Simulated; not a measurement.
## Field gradients of Sc2Si2O7 from run to run

Cell of run 1: a COD entry.

```xyz
11
Lattice="3.2515 -4.2490 0.0000 3.2515 4.2490 0.0000 -1.0349 0.0000 4.5662" Properties=species:S:1:pos:R:3 pbc="T T T"
Sc    3.2515   -1.6194    0.0000
Sc    3.2515    1.6194    0.0000
Si    1.0326    0.0000    1.8650
Si    4.4355    0.0000    2.7012
O     1.3122    1.3393    0.9758
O     4.1559    1.3393    3.5904
O     4.1559   -1.3393    3.5904
O     1.3122   -1.3393    0.9758
O    -0.5174    0.0000    2.2831
O     1.8123    0.0000    3.2913
O     3.6558    0.0000    1.2749
```

Atoms are numbered from 1 in the order listed; like atoms form one site, named after its first atom.

Relaxed positions (PBE, cell held):

```
CELL_PARAMETERS angstrom
3.25150 -4.24900 0.00000
3.25150 4.24900 0.00000
-1.03490 0.00000 4.56619
ATOMIC_POSITIONS crystal
Sc 0.69093 0.30907 0.00000
Sc 0.30907 0.69093 0.00000
Si 0.22538 0.22538 0.40779
Si 0.77462 0.77462 0.59221
O 0.07748 0.39571 0.21370
O 0.60429 0.92252 0.78630
O 0.92252 0.60429 0.78630
O 0.39571 0.07748 0.21370
O 0.00000 0.00000 0.50000
O 0.39596 0.39596 0.72211
O 0.60404 0.60404 0.27789
```

All runs are DFT with the program (plane waves and PAW, scalar-relativistic unless spin–orbit coupling is named, Γ-centred meshes, Fermi–Dirac smearing where given) in this cell.

Run 1: PBE, atoms as given; 420 eV, 4×4×5 k-points, smearing 0.02 eV.
Run 2: PBE, atoms relaxed; 420 eV, 4×4×5 k-points, smearing 0.02 eV.
Run 3: r2SCAN, at the relaxed atoms; 500 eV, 4×4×5 k-points, smearing 0.02 eV.

```tsv
run	Si V_zz (η)	O5 V_zz (η)	O9 V_zz (η)
1	1.89 (0.42)	4.68 (0.40)	9.13 (0.13)
2	?	?	?
3	2.01 (0.26)	4.73 (0.34)	9.28 (0.11)
```

V_zz in 10²¹ V/m²; 3 of the 5 sets of like atoms are followed.

**Question.** Estimate the row of run 2.

**Answer.** Si: 2.01 (0.27); O5: 4.85 (0.35); O9: 9.43 (0.10). It lies nearest to run 3, from whose tensors on these sites it differs by 0.21 at most (largest principal value of the difference, on O5). Taken one at a time, the positions of the atoms (as given or relaxed) move the tensors on these sites by up to 0.31 (largest principal value of the change, on O9), the functional (r2SCAN with its higher cutoff) by 0.21 (O5).

In runs 1, 3 the atoms aren't at the calculated equilibrium (largest force 0.43, 0.39 eV/Å). The cell isn't the equilibrium one in run 1 (calculated pressure 6 GPa), and the entry's cell may itself be off.

Timing: 3 timed runs behind this (inputs of 11 atoms) took 5.5 to 12 s of wall time each, on one thread of AMD EPYC 9R45 (Zen 5). Launch command: `dft run input.yaml --threads 1 --pin off --max-ram 2560MiB --backend cpu --events-out ev --progress --plain --runs-dir out`. The hosts were shared with other jobs. The program was a development build.
